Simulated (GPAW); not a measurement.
The system is ZnSe (Stilleite).

```
CELL_PARAMETERS angstrom
0.00000 2.83380 2.83380
2.83380 0.00000 2.83380
2.83380 2.83380 0.00000
ATOMIC_POSITIONS crystal
Se 0.75000 0.75000 0.75000
Zn 0.00000 0.00000 0.00000
```

| Property | Result |
| --- | --- |
| Program | GPAW 26.7.0 |
| Task | relaxation of cell and atoms |
| Functional | PBEsol |
| Dispersion | D3(BJ) |
| Potentials or basis | PAW data sets generated in the run's folder for this functional |
| Cutoff | 600 eV |
| Basis | pw |
| k mesh | 8 × 8 × 8 |
| Occupations | fermi-dirac, width 0.05 eV |
| Spin | no spin polarisation |

At the start: pressure -3.1 GPa; volume 22.76 Å³/atom.

Q: How do energy, volume and symmetry change on relaxing?

A: Over 4 steps the energy falls by 11.0 meV/atom and the volume is 21.67 Å³/atom (-4.8 %); space group F-43m (No. 216, to 0.05 Å).

Step by step:
```
step  energy change (eV)  largest force (eV/Å)  pressure (GPa)  volume (Å³)
   1              0.0000                0.0000           -3.12        45.51
   2             -0.0076                0.0000           -2.57        45.08
   3             -0.0219                0.0000            0.18        43.22
   4             -0.0220                0.0000           -0.01        43.34
```

Final structure:
```xyz
2
Lattice="0.0000 2.7879 2.7879 2.7879 0.0000 2.7879 2.7879 2.7879 0.0000" Properties=species:S:1:pos:R:3 pbc="T T T"
Se    4.1818    4.1818    4.1818
Zn    0.0000    0.0000    0.0000
```

Caveat: the real-space grid changes only in steps as the cell moves.

The PBEsol+D3(BJ) cell relaxation behind this (2 atoms in its input) needed 66 s (wall time) on one thread of Arm Neoverse V1. The host was shared with other jobs, which can slow a run.
